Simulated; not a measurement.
Crystal: Te2Au.

```xyz
3
Lattice="3.5974 -2.2073 0.0000 3.5974 2.2073 0.0000 -0.0034 0.0000 5.0703" Properties=species:S:1:pos:R:3 pbc="T T T"
Au    0.0000    0.0000    0.0000
Te    2.2326    0.0000    3.6084
Te    4.9587    0.0000    1.4619
```

Program: an electronic-structure code. Alike in all runs: task band structure; potentials or basis all-electron LAPW, scalar-relativistic; no spin polarisation; cell as given; k mesh 7 × 7 × 5; cutoff (eV) 268; smearing fermi-dirac 0.05 eV; basis error allowed 0.002 eV/atom.

Task: Order these runs on this cell by their pressure, lowest first.
A. level LDA
B. level PBEsol
C. level r2SCAN

Result: A (-4.1 GPa), B (-2.4 GPa), C (0.1 GPa).

Cost: 3 timed runs behind this (inputs of 3 atoms) took 38 to 48 s of wall time each, on 2 threads of Arm Neoverse V2. The hosts were shared, so the times are rough. The program was a development build.
